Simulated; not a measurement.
A plane-wave DFT run (scalar-relativistic PAW potentials unless the input names others): input and command.

```yaml
crystal:
  lattice:
    - [3.8970502897, 0.0, 0.0]
    - [0.0, 3.8970502897, 0.0]
    - [0.0, 0.0, 8.3678361625]
  atoms:
    - { symbol: Xx, position: [0.0, 0.5, 0.7558557329] }
    - { symbol: Nb, position: [0.5, 0.0, 0.2441442671] }
    - { symbol: Ge, position: [0.0, 0.0, 0.0] }
    - { symbol: Ge, position: [0.5, 0.5, 0.0] }
    - { symbol: Sb, position: [0.0, 0.5, 0.392635531] }
    - { symbol: Sb, position: [0.5, 0.0, 0.607364469] }
basis:
  ecutwfc: 420
kpoints:
  mp_grid: { grid: [10, 10, 6] }
hamiltonian:
  xc: pbe
scf:
  occupations: { method: gaussian, width: 0.1 }
  max_iter: 60
output:
  forces: true
  eigenvalues: true
  stress: true
```

```bash
dft run input.yaml --threads 1 --pin off --max-ram 1331MiB --backend cpu --events-out ev --progress --plain --runs-dir out
```

Question: Will this input run?

Answer: The program refuses it, because of an unknown element (crystal.atoms[0].symbol: "Nb" → "Xx"). With the sound run's settings it is accepted.

Abridged log:
```
Error: YAML parse error: error: line 7 column 17: `Xx` is not an element symbol (H … Og, case-exact)
 --> <input>:7:17
  |
5 |     - [0.0, 0.0, 8.3678361625]
6 |   atoms:
7 |     - { symbol: Xx, position: [0.0, 0.5, 0.7558557329] }
  |                 ^ `Xx` is not an element symbol (H … Og, case-exact)
8 |     - { symbol: Nb, position: [0.5, 0.0, 0.2441442671] }
9 |     - { symbol: Ge, position: [0.0, 0.0, 0.0] }
  |
```